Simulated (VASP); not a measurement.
# BaO2: relaxation of cell and atoms with vdW-DF2

The system is BaO2.

```
Ba O
1.0
    -1.90080    1.90080    3.38930
     1.90080   -1.90080    3.38930
     1.90080    1.90080   -3.38930
Ba O
1 2
Direct
  0.00000 0.00000 0.00000
  0.60930 0.60930 0.00000
  0.39070 0.39070 0.00000
```

```yaml
Program: VASP 6.6.1
Task: relaxation of cell and atoms
Functional: vdW-DF2
Potentials_or_basis: VASP PAW PBE potentials, release 64 (Ba_sv, O)
Cutoff: 600 eV
k_mesh: 10 × 10 × 10
Occupations: fermi-dirac, width 0.05 eV
Spin: no spin polarisation
Further_INCAR_settings: ALGO = Fast; EDIFF = 1e-06; IBRION = 2; EDIFFG = -0.01; NSW = 60; ISIF = 3
```

- Relaxed volume: 18.25 Å³/atom
- Relaxed cell: a = 4.509 Å, b = 4.509 Å, c = 4.509 Å, α = 128.39°, β = 128.39°, γ = 76.00°
- Space group after relaxing (to 0.05 Å): I4/mmm (No. 139)
- Energy gained by relaxing: 63.3 meV/atom
- Ionic steps: 10
- Pressure after relaxing: 0.0 GPa
- Band gap on the k mesh: 2.60 eV, direct

Step by step:
```csv
step,energy change (eV),largest force (eV/Å),pressure (GPa),volume (Å³)
1,0.0000,1.2699,10.88,48.98
2,-0.0082,1.8582,-4.52,57.26
3,-0.1574,0.7390,1.84,52.79
4,-0.1880,0.0417,-0.52,55.13
5,-0.1883,0.1164,-0.32,54.90
6,-0.1892,0.0445,0.20,54.61
7,-0.1892,0.0260,0.17,54.64
8,-0.1897,0.0109,0.12,54.65
9,-0.1898,0.0224,0.11,54.66
10,-0.1898,0.0009,0.03,54.75
```

Final structure:
```cif
data_structure
_symmetry_space_group_name_H-M 'P 1'
_symmetry_Int_Tables_number 1
_cell_length_a 4.5086
_cell_length_b 4.5086
_cell_length_c 4.5086
_cell_angle_alpha 128.388
_cell_angle_beta 128.388
_cell_angle_gamma 75.997
_cell_volume 54.75
loop_
_atom_site_label
_atom_site_type_symbol
_atom_site_fract_x
_atom_site_fract_y
_atom_site_fract_z
_atom_site_occupancy
Ba1 Ba 0.00000 0.00000 0.00000 1
O1 O 0.60977 0.60977 0.00000 1
O2 O 0.39023 0.39023 0.00000 1
```

Levels at points of the mesh, in eV from the valence-band top:
```tsv
k point	band 8	band 9	band 10	band 11	band 12	band 13	band 14	band 15
(0.00, 0.00, 0.00)	-2.87	-2.87	-0.93	-0.93	3.56	4.20	4.49	6.94
(0.50, 0.00, 0.00)	-3.96	-3.73	-0.40	-0.26	2.66	4.97	5.84	7.02
(0.50, 0.50, 0.00)	-2.85	-2.65	-1.85	-0.22	3.94	6.07	6.49	7.55
(0.50, 0.50, 0.50)	-2.95	-2.95	0.00	0.00	2.60	3.47	5.71	7.92
```

It took 10 min on 1 thread of Intel(R) Xeon(R) 6975P-C (Granite Rapids), on a shared host, peak memory 0.53 GiB.

Caveat: the PAW data sets were made with another functional, which shifts forces and pressure a little; spin-orbit coupling is left out, which moves the levels of the heavy elements; the volume moved by +12 % from the deposited cell, more than functionals usually miss. Zero-point motion and thermal expansion aren't in these numbers.
